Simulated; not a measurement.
# EuO (rocksalt): from the first guess to the electronic structure, part 2 of 2

Aim: bring EuO (rocksalt) to zero pressure, then compute its bands, density of states and charges.

DFT PBEsol, scalar-relativistic, plane waves, PAW. The steps go on from the part before.

### 7 The electronic structure

input.yaml reads:

```yaml
crystal:
  lattice:
    - [0.0, 2.4838393896, 2.4838393896]
    - [2.4838393896, 0.0, 2.4838393896]
    - [2.4838393896, 2.4838393896, 0.0]
  atoms:
    - { symbol: Eu, position: [0.5, 0.5, 0.5], spin: 7.17 }
    - { symbol: O, position: [0.0, 0.0, 0.0] }
basis:
  ecutwfc: 420
  ecutrho_ratio: 4
kpoints:
  mp_grid: { grid: [10, 10, 10] }
  band_path:
    path:
      - [[0.0, 0.0, 0.0], [0.5, 0.0, 0.5], [0.625, 0.25, 0.625]]
      - [[0.375, 0.375, 0.75], [0.0, 0.0, 0.0], [0.5, 0.5, 0.5], [0.5, 0.25, 0.75], [0.5, 0.0, 0.5]]
    npoints: 14
hamiltonian:
  xc: pbesol
scf:
  occupations: { method: gaussian, width: 0.05 }
  lower_state_search: "off"
  n_extra_bands: 16
output:
  forces: true
  stress: true
  eigenvalues: true
  populations: true
  hubbard: { sites: [{ species: Eu, l: f }] }
  dos: { projected: true, de: 0.02, nscf_kmesh: { grid: [15, 15, 15] } }
  bader: false
magnetization:
  spin_polarized: true
checkpoint:
  read: start.run
  write: ck
  compress: false
  write_wavefunctions: false
  write_every: 100000
```

start.run is the folder with the converged state of an earlier run on this cell.

On the command line:

```
$ dft run input.yaml --threads 4 --pin off --max-ram 4096MiB --backend cpu --events-out ev --progress --plain --runs-dir out
```

Output:

```text
Warning: RAYON_NUM_THREADS=4 ignored (pool sized by the plan → 4); use --threads N
Eu: projections on atomic orbitals take those of the free atom [Kr 4d10] 4f7 5s2 5p6 5d0 6s2, of charge +0.00 (hamiltonian.pseudopotentials.projection_atoms); the dataset's partial waves leave at most 1.0e-3 of an orbital's norm unspanned inside its sphere
scf.n_extra_bands = 16 over 12 filled bands (N_el = 23.0): the run solves 28 bands
Engine: dft, aarch64-unknown-linux-gnu
Pseudopotentials: kind: paw
Pseudopotential: Eu, paw, valence charge 17, recommended cutoff 420 eV (normal), Eu.paw
Pseudopotential: O, paw, valence charge 6, recommended cutoff 420 eV (normal), O.paw
Functional definition: PBEsol
  exchange = pbesol_x
  correlation = pbesol_c
Crystal: 2 atoms, lattice volume = 30.648 Å³
Basis set: ecut = 420 eV, 609 PW (Γ), exchange–correlation on 48×48×48 points (8 copies of the dense FFT grid, shifted against one another)
Bands: 28, of which v1, the nominal top of the filled ones, is band 12 counted from 1 (11 counted from 0)
Symmetry: 48 space group operations
Space group: Fm-3m (ITA 225), of the structure as read, at distance tolerance 3.1e-5 Å
Magnetic group: BNS 225.116 (UNI 1618), of the structure as read, at distance tolerance 3.1e-5 Å
k-points: 47 of 1000
Non-local potential: Eu, projectors of the file, l = 0: 3, l = 1: 2, l = 2: 2, l = 3: 3
Non-local potential: O, projectors of the file, l = 0: 2, l = 1: 2, l = 2: 1
PAW form: soft (Blöchl's): semilocal exchange-correlation on the pseudo side does not see the compensation charge
PAW frozen core: Eu, regenerated for the run's functional, and the local potential with it (the file was generated under x = pbe(κ = 0.804, μ = 0.2195149727645171), c = pbe(β = 0.06672455060314922))
PAW frozen core: O, regenerated for the run's functional, and the local potential with it (the file was generated under x = pbe(κ = 0.804, μ = 0.2195149727645171), c = pbe(β = 0.06672455060314922))
PAW one-centre angular grid: Eu, 590 points (default); XC on 64 Gauss nodes
PAW one-centre angular grid: O, 110 points (default); XC on 64 Gauss nodes
Initial density: read from a saved state, or passed on in memory by an earlier SCF of this step, an earlier step, the calling program or the single point that the run made first
Stability of the state it starts from, as read at its close in the collinear treatment: not read negative (Ritz values of 1 − χ₀K, real part plus size of imaginary part, from 0.72 to 0.78, by its mixing steps under the symmetry group of the SCF that read it); its run was given moments
Starting moments: Σ|m| = 7.17 μB on 1 of 2 sites; this step starts from the density that it was given
Initial wavefunctions: pseudopotential atomic-orbital guess
Functional: x = pbesol(κ = 0.804, μ = 0.12345679012345678), c = pbesol(β = 0.046)
iter 1 solved again at ethr=1.33e-8 eV; its pass at ethr=3.10e-3 eV (dr2=3.06e-6 eV) is discarded
SCF iter   1: F=—  HF=-9228.573295 eV  |F-HF|=—  |Δ(HF+E_count)|=         —  Δρ=1.84e-6 (↑1.84e-6 ↓1.07e-6)  dr2=1.97e-9  dr2_m=2.49e-10  M=6.912 μB ∫|m|=7.106 μB  β_m=0.30  ethr=1.33e-8  ⟨swp⟩=3.6  Hψ=20721  notcnv=0
preconditioner: auto → Kerker (q_TF=auto, 2.601 Å⁻¹)  [metal: Δε(μ)=0.013 eV  Ē_g=19.461 eV  σ=0.050 eV  W_gap=0.14  n_scr=14 (ndim 8)  ℏωp=30.7 eV  f_vac=0.000  D(μ)=1.41/eV (n_scr^D=14)]
spin=Collinear: Kerker preconditioning applied to the charge; magnetization (m = ρ↑ − ρ↓) channel mixes plain (no charge-response kernel on spin).
SCF iter   2: F=-9228.573295 eV  HF=-9228.573295 eV  |F-HF|=1.13e-10  |Δ(HF+E_count)|=   7.65e-8  Δρ=6.74e-7 (↑6.74e-7 ↓5.84e-7)  dr2=3.67e-10  dr2_m=4.55e-11  M=6.912 μB ∫|m|=7.106 μB  ethr=8.57e-12  ⟨swp⟩=6.5  Hψ=9481  notcnv=0
SCF 1 converged in 2 iterations: F = -9228.573295 eV  dr2 = 3.67e-10
NSCF: frozen V_eff on 86 k-points
NSCF: frozen V_eff on 120 k-points
SCF converged after 2 iterations
Magnetization: 6.9119 μB (14.9559 up, 8.0441 down)
Absolute magnetization: 7.1060 μB (∫|ρ↑−ρ↓|, with the PAW one-centre terms)
Spin contamination: 0.0171 ħ² per cell (⟨S²⟩ above its minimum at these occupations)
Per-site moments (μB) at R_I (Å): [(6.518720418779302, 1.02458374821), (-0.07828549239333761, 1.02458374821)]
Free energy (F): -9228.573295 eV
Harris-Foulkes:  -9228.573295 eV  (|F-HF|=1.13e-10)
Internal energy: -9228.571537 eV  (E = F + TS)
E sigma→0 (E₀):  -9228.572416 eV
Entropy (-TS):   -0.001758 eV (-0.879 meV/atom)
Fermi energy:    15.582368 eV
--- Per-component energies (eV) ---
  E_band       = 95.412813
  E_kinetic    = 535.738361
  E_local      = -1816.908013  (includes V_loc(G=0)·N_el)
  E_nonlocal   = 512.223915
  E_hartree    = 708.868052
  E_xc         = -254.003342
  E_vxc        = -302.680770  (∫ρ·V_xc dr)
  E_paw        = -6433.297270  (= ΣΔE_a)
  E_vpaw       = -250.699801  (= ΣTr[D̂ρ^β])
  E_aug_tail   = 0.002394  (compensation charges beyond the density's cutoff)
  E_ewald      = -2481.817751
  E_core_change = 0.622119  (= ΣΔE_core)
  E_smearing   = -0.001758  (= −TS)
  E_closure    = -0.000000  (closes the sum)
  Σ components = -9228.573295   (vs F -9228.573295, Δ=0.00e0)
--- Forces (eV/Å), atoms counted from 1 ---
  atom   1  Eu     0.00000000    -0.00000000    -0.00000000
  atom   2  O     -0.00000000    -0.00000000    -0.00000000
  max |Σ_I F_I| component: 3.06e-29 eV/Å
--- Stress (GPa, compression-positive) ---
       -0.003978       0.000000      -0.000000
        0.000000      -0.003978       0.000000
       -0.000000       0.000000      -0.003978
  P = ⅓ Tr σ = -0.0040 GPa (-0.040 kbar)
--- Band table (eV; the first three rows and the last of 94) ---
  k-point 0 ↑: bands = ["-25.8173", "-4.0639", "-4.0639", "-4.0639", "-3.4105", "11.4369", "11.4369", "11.4369", "14.8207", "15.3283", "15.3283", "15.3283", "15.6742", "15.7031", "15.7031", "15.7031", "17.1632", "17.1632", "17.1632", "19.6411", "19.6411", "25.0148", "37.0892", "37.0892", "37.0892", "39.2643", "39.2643", "39.2643"]
  k-point 1 ↑: bands = ["-25.8034", "-4.6000", "-4.0749", "-4.0749", "-2.9081", "11.1025", "11.3023", "11.3023", "14.8010", "15.2765", "15.2765", "15.3293", "15.5462", "15.6147", "15.6147", "16.2621", "17.2342", "17.4419", "17.4419", "20.0170", "20.0170", "25.6590", "35.8992", "36.8399", "36.8399", "38.4120", "38.5094", "38.5094"]
  k-point 2 ↑: bands = ["-25.7670", "-5.3147", "-4.1036", "-4.1036", "-2.2827", "10.3968", "10.9713", "10.9713", "14.7815", "15.1773", "15.1773", "15.3319", "15.3999", "15.4612", "15.4612", "17.4063", "17.5156", "18.1561", "18.1561", "20.9631", "20.9631", "27.2851", "33.5902", "34.8946", "34.8946", "36.9367", "38.0454", "38.0454"]
  k-point 46 ↓: bands = ["-22.6092", "-4.2591", "-2.9430", "-2.6614", "-1.1951", "10.4743", "11.6044", "11.6602", "16.9501", "18.5826", "19.6542", "19.7049", "19.8083", "19.9032", "19.9333", "20.2848", "20.7421", "21.4307", "24.4177", "24.4529", "26.5218", "28.1855", "29.5915", "32.2831", "35.2297", "35.9968", "36.7851", "41.3730"]
--- Löwdin populations: 2 sites ---
  site symbol       q [e]    m [muB]
     0     Eu     16.5244     7.0067
     1      O      6.4461    -0.1027
  spilling = 0.001286 (of n_electrons = 23.000000)
--- Occupation matrices: 1 shell (Löwdin-built; ε = 2.00e-2, provisional) ---
  Eu0 f_4F: site group Oh (m-3m)
  Eu0 f_4F up     Tr n = 6.7114  λ = 0.939 0.939 0.939 0.964 0.977 0.977 0.977  [3× z3 0.33 (T1u 1.00) T1u(1.00) | 4× z(x2-y2) 0.25 (T2u 0.75) T2u(0.75)]
  Eu0 f_4F dn     Tr n = 0.0579  λ = 0.001 0.005 0.005 0.005 0.014 0.014 0.014  [7× z3 0.14 (T1u 0.43) T1u(0.43)]
  Tr n, λ and their labels are of the run-group-symmetrised matrices; stabiliser: 48 of 96 elements of G0×{1,Θ} (closed), max defect 3.9e-15 at τ = 4.2e-3
```

Wall time 4.3 s (4 threads of an Arm CPU, shared host); peak memory 0.37 GiB.

In short: volume 15.324 Å³/atom, pressure 0.00 GPa, no gap, moments in the atoms' spheres Eu 6.52; O -0.08 μB.

From the band file, the three levels under and over the Fermi level at the path's corners (eV, zero at the Fermi level):

```
point             filled           empty
  Γ ↑  -0.25 -0.25 -0.25  0.09 0.12 0.12
  X ↑  -0.32 -0.01 -0.01       3.98 6.19
  U ↑  -0.38 -0.31 -0.18  0.75 4.09 5.03
  K ↑  -0.38 -0.31 -0.18  0.75 4.09 5.03
  L ↑  -0.31 -0.29 -0.24  2.47 4.73 4.73
  W ↑  -0.32 -0.31 -0.29  1.99 1.99 4.81
  Γ ↓  -4.01 -4.01 -4.01  1.15 2.70 2.70
  X ↓  -3.84 -3.77 -0.61  3.97 4.03 4.18
  U ↓  -4.81 -4.49 -3.92  1.01 3.59 3.95
  K ↓  -4.81 -4.49 -3.92  1.01 3.59 3.95
  L ↓  -6.21 -5.29 -5.29  3.25 3.50 3.90
  W ↓  -5.23 -3.96 -3.96  2.21 2.21 4.10
```

Empty levels over 7.0 eV, where the set of bands solved is no longer complete, are left out.

Bands that cross the Fermi level on the path (counted from 0), with the number of crossings: 12 ↑: 3, 13 ↑: 3, 14 ↑: 3, 15 ↑: 3, 8 ↓: 3.

Counts of states by energy window, in eV from the Fermi level:

```
from  to    up  down  Eu 4f  Eu 5d  O 2p
  -7  -6  0.10  0.01   0.00   0.03  0.07
  -6  -5  1.06  0.94   0.03   0.38  1.43
  -5  -4  1.83  1.79   0.11   0.43  2.90
  -4  -3  0.00  0.27   0.00   0.01  0.23
  -3  -2  0.00  0.00   0.00   0.00  0.00
  -2  -1  0.11  0.00   0.03   0.08  0.00
  -1   0  6.77  0.04   6.50   0.23  0.06
   0   1  0.42  0.18   0.25   0.28  0.05
   1   2  0.52  0.40   0.12   0.63  0.10
   2   3  0.57  0.51   0.14   0.65  0.15
   3   4  0.79  1.70   1.10   0.96  0.16
   4   5  0.69  5.66   5.25   0.80  0.13
   5   6  1.05  1.07   0.32   1.41  0.13
```


The shells' filling, with natural orbitals sorted by occupation:

```
         shell  channel  electrons  over 0.8  0.2 to 0.8  under 0.2
Eu 4f (atom 1)       up       6.71         7           0          0
Eu 4f (atom 1)     down       0.06         0           0          7
```

Spin moments on the atoms, as numbers (put along z; the direction is arbitrary without spin–orbit coupling):

```
atom  x (μB)  y (μB)  z (μB)
 Eu1    0.00    0.00    6.52
```

### 8 Results

What follows sums up all 2 parts. Changes of volume or cell count from the first structure of part 1.

| quantity | value |
| --- | --- |
| space group | Fm-3m (No. 225) |
| conventional cell | a = 4.968 Å, b = 4.968 Å, c = 4.968 Å, α = 90.00°, β = 90.00°, γ = 90.00° |
| volume | 15.324 Å³/atom |
| pressure | 0.00 GPa |
| gap | none (metal) |
| states at the Fermi level | about 5.5 (mean within 0.5 eV; 1 at the level itself) per eV per cell |
| spin moments in spheres | Eu 6.52; O -0.08 μB |

**Reading.** From the first run shown, the volume went from 17.18 to 15.32 Å³/atom (-10.8 %) in 4 runs, where the pressure is zero within 0.01 GPa. Only this one magnetic order is considered here. It comes out metallic; the largest share of the states at the Fermi level is Eu 4f (88 % of the projected weight). A measured lattice constant a of EuO is 5.1435 Å (quoted in “Valence state of Sm in single crystalline EuO thin films”, 2017, arxiv:1701.09171); the calculated 4.968 Å misses it by -3.4 %. The calculation is for 0 K without zero-point motion. No U or exact exchange acts on the open f shell of Eu, so the metal found here may be the functional's error. Spin–orbit coupling is left out, though the cell holds Eu; it splits the 4f levels. The compound is known to have a gap; a metallic result here is the functional's error, not the solid's nature.
